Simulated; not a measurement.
## C under compression and expansion

```
C
1.0
     0.00000    1.78037    1.78037
     1.78037    0.00000    1.78037
     1.78037    1.78037    0.00000
C
2
Direct
  0.00000 0.00000 0.00000
  0.25000 0.25000 0.25000
```

The cell is the one relaxed in the Materials Project (mp-66), not relaxed further here; entries there can be hypothetical.

Levels of theory: DFT, r2SCAN, all-electron LAPW, scalar-relativistic; DFT, r2SCAN, PAW with the program's default frozen-core files, scalar-relativistic.

For LAPW: a Γ-centred 14×14×14 k mesh, Fermi–Dirac smearing of 0.03 eV, basis error target 0.5 meV/atom, no spin polarisation. PAW takes a cutoff of 500 eV at this cell (files made with PBE, cores remade for this functional). The runs share mesh, smearing and spin set-up. Plane-wave (PAW) pressures include the program's estimate of the Pulay term.

The cell above is scaled evenly, with fractional coordinates and shape held.

| V/V(cell) | V (Å³/atom) | P, LAPW (GPa) | P, PAW (GPa) | gap on the k mesh, LAPW (eV) | free energy over the lowest listed, PAW (meV/atom) |
| --- | --- | --- | --- | --- | --- |
| 0.9405 | 5.308 | ? | ? | ? | ? |
| 0.9700 | 5.474 | 14.12 | 14.32 | 4.43 | 7.3 |
| 1.0000 | 5.643 | -0.37 | -0.17 | 4.36 | 0.0 |
| 1.0300 | 5.813 | -12.96 | -12.77 | 4.29 | 7.0 |
| 1.0600 | 5.982 | -23.90 | -23.73 | 4.22 | 26.4 |

(1) Fill in the row V/V(cell) = 0.9405.

(2) What do Birch–Murnaghan fits to the pressures give?

Results:

(1) P, LAPW (GPa) = 30.50, P, PAW (GPa) = 30.70, gap on the k mesh, LAPW (eV) = 4.50, free energy over the lowest listed, PAW (meV/atom) = 30.5.

(2) LAPW: V0 = 5.64 Å³/atom, B0 = 451 GPa, B0′ = 3.7; PAW: V0 = 5.64 Å³/atom, B0 = 451 GPa, B0′ = 3.7.

Time and hardware: 10 timed runs behind this (inputs of 2 atoms) needed 1.8 to 25 s of wall time each (median 6 s), on one thread (processor not recorded). Launch command: `dft run input.yaml --threads 1 --pin off --max-ram 2048MiB --backend cpu --events-out ev --progress --plain --runs-dir out`. The program was a development build.
